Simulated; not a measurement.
**YBeCu4: what symmetry allows forces and stress to be**

```xyz
6
Lattice="5.3784 0.0000 0.0000 -2.6892 4.6578 0.0000 0.0000 0.0000 3.8816" Properties=species:S:1:pos:R:3 pbc="T T T"
Y     0.0000    0.0000    0.0414
Be    0.0000    3.1052   -0.0697
Cu    2.6892    1.5526    0.1081
Cu   -1.3178    2.3703    1.9142
Cu    1.2953    2.3314    1.9142
Cu    0.0225    4.6139    1.9142
```

These are results of DFT PBE, scalar-relativistic, plane waves, PAW, not measurements.

Cutoff 420 eV; k points 9×9×8 on the computed 6-atom cell (Γ-centred); Gaussian smearing, width 0.10 eV; no spin polarisation.

This distorted cell has space group P3, with 3 operations.

Task: Without a calculation: in which directions can each atom feel a force?

Result: A force must be left unchanged by every operation that keeps its atom in place, so it lies in the space that those operations leave fixed. Atoms that the group maps onto each other feel forces of one size.
```tsv
atom	site symmetry	operations at the site	equivalent to atom	allowed force (Cartesian)
Y1	3..	3	1	along (0.00, 0.00, 1.00)
Be2	3..	3	2	along (0.00, 0.00, 1.00)
Cu3	3..	3	3	along (0.00, 0.00, 1.00)
Cu4	1	1	4	any direction
Cu5	1	1	4	any direction
Cu6	1	1	4	any direction
```

That leaves 6 independent force components of 18, tied by 1 condition that the forces sum to zero, so 5 remain. A relaxation in this cell that keeps the symmetry moves the atoms in these directions alone.

Task: And the stress tensor?

Result: It must be invariant under the point group, which leaves 2 independent components: yz, xz, xy vanish; xx = yy.

Task: Do the computed values obey this?

Result: Yes. Forces (eV/Å):
```
Y1   0.000  0.000 -0.050
Be2  0.000  0.000  0.158
Cu3  0.000  0.000 -1.111
Cu4  0.255  0.092  0.334
Cu5 -0.207  0.175  0.334
Cu6 -0.048 -0.267  0.334
```

Stress (GPa, compression positive, xx yy zz yz xz xy): -10.20 -10.20 -7.28 0.00 0.00 0.00. The program imposes the same operations on density, forces and stress, so this confirms the analysis and is no independent test of the calculation.

Timing: the PBE single point behind this (6 atoms in its input) took 91 s on one thread (processor not recorded). Command: `dft run input.yaml --threads 1 --pin off --max-ram 1331MiB --backend cpu --events-out ev --progress --plain --runs-dir out`. The program was a development build.
